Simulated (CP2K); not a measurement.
# TiPd (Pm-3m) in CP2K: further runs

Runs on TiPd. Level: PBE. Tasks: single point.

Everything below comes from runs of CP2K 2026.2. Logs are shortened: lines on timing, memory, paths and dates and some standing lists are left out, and cuts for length are marked.

## (1) Starting point

It takes space group Pm-3m (No. 221, cubic). The conventional cell has a = 3.180 Å, b = 3.180 Å, c = 3.180 Å, α = 90.00°, β = 90.00°, γ = 90.00°. Pd (site symmetry m-3m) is surrounded by 8 Ti at 2.75 Å. Ti (site symmetry m-3m) has 8 Pd at 2.75 Å as nearest neighbours.

## (2) Single point, PBE

File tipd_scf.inp:

```
&GLOBAL
  PROJECT tipd_scf
  RUN_TYPE ENERGY_FORCE
  PRINT_LEVEL LOW
&END GLOBAL
&FORCE_EVAL
  METHOD QS
  STRESS_TENSOR ANALYTICAL
  &DFT
    BASIS_SET_FILE_NAME BASIS_MOLOPT_UZH
    POTENTIAL_FILE_NAME POTENTIAL_UZH
    &MGRID
      CUTOFF 550
      REL_CUTOFF 60
      NGRIDS 4
    &END MGRID
    &QS
      METHOD GPW
      EPS_DEFAULT 1.0E-9
    &END QS
    &KPOINTS
      SCHEME MONKHORST-PACK 8 8 8
      GAMMA_CENTERED T
      SYMMETRY T
      SYMMETRY_BACKEND SPGLIB
    &END KPOINTS
    &SCF
      SCF_GUESS ATOMIC
      EPS_SCF 1.0E-6
      MAX_SCF 100
      ADDED_MOS 16
      CHOLESKY OFF
      EPS_EIGVAL 1.0E-7
      &DIAGONALIZATION ON
        ALGORITHM STANDARD
      &END DIAGONALIZATION
      &MIXING ON
        METHOD BROYDEN_MIXING
        ALPHA 0.4
        BETA 1.5
        NBUFFER 8
      &END MIXING
      &SMEAR ON
        METHOD FERMI_DIRAC
        ELECTRONIC_TEMPERATURE 580.23
      &END SMEAR
    &END SCF
    &XC
      &XC_FUNCTIONAL PBE
      &END XC_FUNCTIONAL
    &END XC
    &PRINT
      &KPOINTS ON
      &END KPOINTS
      &MULLIKEN ON
      &END MULLIKEN
      &MO ON
        ENERGIES T
        OCCUPATION_NUMBERS T
        &EACH
          QS_SCF 0
        &END EACH
        ADD_LAST NUMERIC
      &END MO
    &END PRINT
  &END DFT
  &SUBSYS
    &CELL
      A 3.1800000000 0.0000000000 0.0000000000
      B 0.0000000000 3.1800000000 0.0000000000
      C 0.0000000000 0.0000000000 3.1800000000
      PERIODIC XYZ
    &END CELL
    &COORD
      SCALED
      Pd  0.0000000000 0.0000000000 0.0000000000
      Ti  0.5000000000 0.5000000000 0.5000000000
    &END COORD
    &KIND Pd
      BASIS_SET DZVP-MOLOPT-PBE-GTH-q18
      POTENTIAL GTH-PBE-q18
    &END KIND
    &KIND Ti
      BASIS_SET DZVP-MOLOPT-PBE-GTH-q12
      POTENTIAL GTH-PBE-q12
    &END KIND
    &PRINT
      &ATOMIC_COORDINATES ON
      &END ATOMIC_COORDINATES
      &CELL ON
      &END CELL
    &END PRINT
  &END SUBSYS
  &PRINT
    &FORCES ON
    &END FORCES
    &STRESS_TENSOR ON
    &END STRESS_TENSOR
  &END PRINT
&END FORCE_EVAL
```

Potentials or basis: POTENTIAL_UZH Pd GTH-PBE-q18, Ti GTH-PBE-q12; DZVP-MOLOPT-PBE-GTH basis.

Started as:

```sh
OMP_NUM_THREADS=1 cp2k.psmp -i tipd_scf.inp -o tipd_scf.out
```

tipd_scf.out:

```text

 CP2K| version string:                                       CP2K version 2026.2
 CP2K| Input file name                                              tipd_scf.inp

 GLOBAL| Force Environment number                                              1
 GLOBAL| Basis set file name                                    BASIS_MOLOPT_UZH
 GLOBAL| Potential file name                                       POTENTIAL_UZH
 GLOBAL| MM Potential file name                                     MM_POTENTIAL
 GLOBAL| Coordinate file name                                      __STD_INPUT__
 GLOBAL| Method name                                                        CP2K
 GLOBAL| Project name                                                   tipd_scf
 GLOBAL| Run type                                                   ENERGY_FORCE
 GLOBAL| FFT library                                                       FFTW3
 GLOBAL| Diagonalization library                                       ScaLAPACK
 GLOBAL| Cholesky decomposition library                                ScaLAPACK
 GLOBAL| DGEMM library                                                      BLAS
 GLOBAL| Direct generalized diagonalization requested                          F
 GLOBAL| Matrix multiplication library                                 ScaLAPACK
 GLOBAL| Global print level                                                  LOW
 GLOBAL| Total number of message passing processes                             1
 GLOBAL| Number of threads for this process                                    1
 GLOBAL| CPU model name                                 Intel(R) Xeon(R) 6975P-C

 CELL| Volume [angstrom^3]:                                            32.157432
 CELL| Vector a [angstrom]:       3.180     0.000     0.000   |a| =     3.180000
 CELL| Vector b [angstrom]:       0.000     3.180     0.000   |b| =     3.180000
 CELL| Vector c [angstrom]:       0.000     0.000     3.180   |c| =     3.180000
 CELL| Angle (b,c), alpha [degree]:                                    90.000000
 CELL| Angle (a,c), beta  [degree]:                                    90.000000
 CELL| Angle (a,b), gamma [degree]:                                    90.000000
 CELL| Numerically orthorhombic:                                             YES
 CELL| Periodicity                                                           XYZ

 CELL_REF| Volume [angstrom^3]:                                        32.157432
 CELL_REF| Vector a [angstrom     3.180     0.000     0.000   |a| =     3.180000
 CELL_REF| Vector b [angstrom     0.000     3.180     0.000   |b| =     3.180000
 CELL_REF| Vector c [angstrom     0.000     0.000     3.180   |c| =     3.180000
 CELL_REF| Angle (b,c), alpha [degree]:                                90.000000
 CELL_REF| Angle (a,c), beta  [degree]:                                90.000000
 CELL_REF| Angle (a,b), gamma [degree]:                                90.000000
 CELL_REF| Numerically orthorhombic:                                         YES
 CELL_REF| Periodicity                                                       XYZ

 GENERATE|  Preliminary Number of Bonds generated:                             0
 GENERATE|  Achieved consistency in connectivity generation.

[... 115 lines left out ...]
     4 Broy./Diag. 0.40E+00    2.1     0.24724529      -185.0998394100  6.71E-02
     5 Broy./Diag. 0.40E+00    2.2     0.17317497      -185.1897065109 -8.99E-02
     6 Broy./Diag. 0.40E+00    2.1     0.01506908      -184.7141540932  4.76E-01
     7 Broy./Diag. 0.40E+00    2.1     0.01030600      -184.7647116850 -5.06E-02
     8 Broy./Diag. 0.40E+00    2.1     0.00024506      -184.7562513718  8.46E-03
     9 Broy./Diag. 0.40E+00    2.1     0.00040148      -184.7532720511  2.98E-03
    10 Broy./Diag. 0.40E+00    2.2     0.00006109      -184.7532482417  2.38E-05
    11 Broy./Diag. 0.40E+00    2.1     0.00003218      -184.7530888335  1.59E-04
    12 Broy./Diag. 0.40E+00    2.1     0.00000753      -184.7530912048 -2.37E-06
    13 Broy./Diag. 0.40E+00    2.0     0.00000424      -184.7530877447  3.46E-06
    14 Broy./Diag. 0.40E+00    2.1     0.00000048      -184.7530758405  1.19E-05

  *** SCF run converged in    14 steps ***

  Electronic density on regular grids:        -29.9999999991        0.0000000009
  Core density on regular grids:               29.9999999893       -0.0000000107
  Total charge density on r-space grids:       -0.0000000098
  Total charge density g-space grids:          -0.0000000098

  Overlap energy of the core charge distribution:               0.00000000000000
  Self energy of the core charge distribution:               -327.78386994780857
  Core Hamiltonian energy:                                     79.97503504465753
  Hartree energy:                                              82.95995854369201
  Exchange-correlation energy:                                -19.90311910658302
  Electronic entropic energy:                                  -0.00108037213798
  Fermi energy:                                                 0.49070816045179

  Total energy:                                              -184.75307584045032
  Total energy (extrapolated to T->0):                       -184.75253565438132

 MO| EIGENVALUES AND OCCUPATION NUMBERS FOR K POINT 1
 MO|
 MO|  Index      Eigenvalue [a.u.]        Eigenvalue [eV]             Occupation
 MO|      1              -2.630251             -71.572759               2.000000
 MO|      2              -1.621546             -44.124503               2.000000
 MO|      3              -1.375261             -37.422752               2.000000
 MO|      4              -1.375251             -37.422492               2.000000
 MO|      5              -1.375251             -37.422492               2.000000
 MO|      6              -0.750725             -20.428253               2.000000
[... 504 lines left out ...]
 MO|     30               1.462009              39.783281               0.000000
 MO|     31               1.522671              41.433988               0.000000
 MO| Sum:                                                              29.995758
 MO| E(Fermi):            0.490708 a.u.         13.352848 eV

 [... the levels of further k-points ...]

 !-----------------------------------------------------------------------------!
                     Mulliken Population Analysis

 #  Atom  Element  Kind  Atomic population                           Net charge
       1     Pd       1         18.008886                             -0.008886
       2     Ti       2         11.991114                              0.008886
 # Total charge                             30.000000                 -0.000000

 !-----------------------------------------------------------------------------!

 ENERGY| Total FORCE_EVAL ( QS ) energy [hartree]           -184.753075228327617

 FORCES| Atomic forces [hartree/bohr]
 FORCES|   Atom     x               y               z               |f|
 FORCES|      1 -1.48000567E-09 -1.48000581E-09 -1.48011516E-09   2.56350831E-09
 FORCES|      2 -2.44060667E-11 -2.44164114E-11 -2.43243770E-11   4.22314167E-11
 FORCES| Sum    -1.50441174E-09 -1.50442222E-09 -1.50443953E-09
 FORCES| Total atomic force                                       2.60573967E-09

 STRESS| Analytical stress tensor [bar]
 STRESS|                        x                   y                   z
 STRESS|      x       -1.95769438890E+03  -5.45319664917E-04  -5.44027407627E-04
 STRESS|      y       -5.45319664917E-04  -1.95769438902E+03  -5.43832082828E-04
 STRESS|      z       -5.44027407627E-04  -5.43832082828E-04  -1.95769438902E+03
 STRESS| 1/3 Trace                                            -1.95769438898E+03
 STRESS| Determinant                                          -7.50299553900E+09

 STRESS| Eigenvectors and eigenvalues of the analytical stress tensor [bar]
 STRESS|                        1                   2                   3
 STRESS| Eigenvalues  -1.95769547777E+03  -1.95769384554E+03  -1.95769384363E+03
 STRESS|      x           0.577521349679     -0.352673843266      0.736267784804
 STRESS|      y           0.577493231446     -0.460983402311     -0.673792156698
 STRESS|      z           0.577036097916      0.814319017996     -0.062560999288
```

Wall time 38 s (1 thread of Intel Xeon 6975P-C (Granite Rapids), shared host); peak memory 0.33 GiB.

What came out:

```
Free energy            : -5027.3868 eV
Pressure               : -0.2 GPa
Band gap on the k mesh : none (metal or under the smearing width)
Mulliken charges       : Pd -0.01; Ti +0.01 e
```

Caveat: Mulliken charges move with the basis; the basis of atomic orbitals isn't converged, which shifts pressures, moduli and gaps.

## (3) Single point, PBE

tipd_scf.inp: that of step 2 with these lines changed.

```diff
@@ -9,3 +9,3 @@
   &DFT
-    BASIS_SET_FILE_NAME BASIS_MOLOPT_UZH
+    BASIS_SET_FILE_NAME BASIS_ccGRB_UZH
     POTENTIAL_FILE_NAME POTENTIAL_UZH
@@ -79,3 +79,3 @@
     &KIND Pd
-      BASIS_SET DZVP-MOLOPT-PBE-GTH-q18
+      BASIS_SET ccGRB-D-q18
       POTENTIAL GTH-PBE-q18
@@ -83,3 +83,3 @@
     &KIND Ti
-      BASIS_SET DZVP-MOLOPT-PBE-GTH-q12
+      BASIS_SET ccGRB-D-q12
       POTENTIAL GTH-PBE-q12
```

Potentials or basis: POTENTIAL_UZH Pd GTH-PBE-q18, Ti GTH-PBE-q12; ccGRB-D basis.

Started as:

```sh
OMP_NUM_THREADS=1 cp2k.psmp -i tipd_scf.inp -o tipd_scf.out
```

Wall time 24 s (1 thread of Intel Xeon 6975P-C (Granite Rapids), shared host); peak memory 0.31 GiB.

Results (log left out):

```yaml
Free_energy: -5023.4132 eV
Pressure: 0.1 GPa
Band_gap_on_the_k_mesh: none (metal or under the smearing width)
Mulliken_charges: Pd -0.40; Ti +0.40 e
```

Levels at points of the mesh, in eV from the Fermi level:
```tsv
k point	band 11	band 12	band 13	band 14	band 15	band 16	band 17	band 18	band 19	band 20
(0.00, 0.00, 0.00)	-5.16	-3.02	-3.02	-3.02	0.42	0.42	2.01	2.01	2.01	15.09
(0.00, 0.00, 0.50)	-3.54	-3.32	-3.32	-2.63	-0.86	-0.53	0.35	0.35	1.43	2.79
(0.00, 0.50, 0.50)	-3.97	-3.97	-1.93	-0.75	0.82	2.06	2.06	2.15	6.71	6.71
(0.50, 0.50, 0.50)	-4.36	-1.89	-1.89	-1.71	-1.71	-1.71	2.20	2.20	6.72	8.51
```

Caveat: Mulliken charges move with the basis; the basis of atomic orbitals isn't converged, which shifts pressures, moduli and gaps.

(Part 1 of 2 ends here.)
